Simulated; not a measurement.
# SrZn2N2: energy along a strain

SrZn2N2, P-3m1, a = 3.573 Å, c = 6.279 Å (as given, not relaxed at this level: -0.7 GPa, forces to 0.02 eV/Å). The structure is a Materials Project entry; whether it is the stable form wasn't checked. The program: PBE, PAW, 420 eV, Γ-centred 12×12×6 mesh on 5 atoms, Gaussian smearing 0.05 eV; no spin polarisation. Cell vectors (Å): 3.573 0.000 0.000; -1.787 3.095 0.000; 0.000 0.000 6.279. The cell is strained by x per cent times the pattern (1 1 0 0 0 0) in the order xx yy zz yz xz xy (engineering shears), with fractional coordinates held. y is the free energy over the start, V0 = 13.886 Å³/atom.

| x (%) | y (meV/atom) |
| --- | --- |
| -2.00 | ? |
| -1.50 | 3.27 |
| -1.00 | 1.03 |
| -0.50 | -0.06 |
| 0.00 | 0.00 |
| 0.50 | 1.15 |
| 1.00 | 3.31 |
| 1.50 | 6.48 |
| 1.75 | 8.41 |
| 2.00 | 10.57 |

Task: Fit y = c1 x + c2 x² + c3 x³ to the other rows, get the stiffness along the pattern, and predict the missing energy.

Result: Least squares on the rows shown. y = 1.213 x + 2.167 x² − 0.06514 x³. The clamped-ion stiffness p·C·p = 2 × 21.67 eV × 160.2 / 13.886 Å³ = 500 GPa (second derivative at the start, which stands under stress). At x = -2.00 the fit asked for gives 6.76 meV/atom. The run gave 6.78 meV/atom, so the fit is 0.02 meV/atom too low, a small miss on the scale of the series.

Run times: 10 of the runs behind this (PBE single point; inputs of 5 atoms) took 5.1 to 6.5 s of wall time each (median 5.5 s), on one thread (processor not recorded). The program was a development build.
